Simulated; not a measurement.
Clean, relaxed (110) surface of Si₂W, space group I4/mmm (No. 139) (top face towards +c; atoms held fixed, by place in the list: 1, 2, 3, 4, 5, 6):

```yaml
crystal:
  lattice:
    - [4.52902, 0.00000, 0.00000]
    - [-2.26451, 3.90787, 0.00000]
    - [0.00000, 0.00000, 23.79353]
  atoms:
    - { symbol: Si, position: [0.16550, 0.33100, 0.35724] }
    - { symbol: Si, position: [0.83450, 0.66900, 0.35724] }
    - { symbol: W, position: [0.50000, 0.00000, 0.35724] }
    - { symbol: Si, position: [0.66550, 0.33100, 0.45241] }
    - { symbol: Si, position: [0.33450, 0.66900, 0.45241] }
    - { symbol: W, position: [0.00000, 0.00000, 0.45241] }
    - { symbol: Si, position: [0.16601, 0.33203, 0.54825] }
    - { symbol: Si, position: [0.83399, 0.66797, 0.54825] }
    - { symbol: W, position: [0.50000, 0.00000, 0.54623] }
    - { symbol: Si, position: [0.66143, 0.32287, 0.64448] }
    - { symbol: Si, position: [0.33857, 0.67713, 0.64448] }
    - { symbol: W, position: [0.00000, 0.00000, 0.63744] }
```

The calculation used DFT PBEsol, scalar-relativistic, plane waves, PAW. Cutoff 420 eV; k points 7×7×1 on the computed 12-atom cell (Γ-centred); Gaussian smearing, width 0.10 eV; no spin polarisation. A dipole correction removes the field between periodic images along c.

Na (atom) is adsorbed on the top face, one adsorbate per 17.7 Å², and relaxed from 3 starting sites (fractions of a and b). The adsorption energy is E(slab + adsorbate) − E(slab) − E(free adsorbate, spin-polarised where open-shell). Heights count from the highest slab atom after relaxation. Δφ is the top face's. Δp counts per cell along +c. Bonded neighbours lie within 1.25 times the sum of covalent radii (1.35 for H) and, on that scale, within 12 % of the closest. With the adsorbate the cell is lengthened along c to keep the vacuum.

| start | ends at | E_ads (eV) | height (Å) | shortest contact | Δφ (eV) | Δp (e·Å) |
| --- | --- | --- | --- | --- | --- | --- |
| top (Si) at (0.34, 0.68) | (0.50, 0.00), 4 bonded neighbours (Si and W) | -1.60 | 2.63 | Na–Si 2.92 Å | -1.95 | +0.177 |
| hollow (Si-W-Si) at (0.67, 0.00) | (0.54, 0.00), 4 bonded neighbours (Si and W) | -1.60 | 2.63 | Na–Si 2.93 Å | -1.95 | +0.177 |
| bridge (Si-W) at (0.67, 0.84) | (0.54, 0.00), 4 bonded neighbours (Si and W) | -1.60 | 2.63 | Na–Si 2.93 Å | -1.95 | +0.177 |

Among the sites tried, the lowest end comes from the top (Si) at (0.34, 0.68) start; the hollow (Si-W-Si) at (0.67, 0.00) and the bridge (Si-W) at (0.67, 0.84) starts ended within 0.02 eV of it, though not always at the same place; other sites may lie lower.

Each end is the local minimum or symmetric point that its start leads to. The slab is only 6.8 Å thick, so the energies aren't converged with thickness.

For at least one of the starts the bottom face's work function also shifts by over 0.1 eV: the slab is too thin to screen the adsorbate, so the work functions aren't converged with thickness.

Wall times, where recorded: PBEsol single point, 50 s on one thread (processor not recorded); PBEsol cell relaxation (3 atoms), 1.7 min on one thread of Intel Xeon Platinum 8259CL (Skylake/Cascade Lake); PBEsol relaxation (4 runs, 12 to 13 atoms), 2.4 to 12 min each on one thread of Intel Xeon Platinum 8488C (Sapphire Rapids). Launch command of the longest: `dft run input.yaml --threads 1 --pin off --max-ram 2560MiB --backend cpu --events-out ev --progress --plain --runs-dir out`. Each time covers all that its run computed. Some hosts were shared, so the times are rough. The program was a development build.
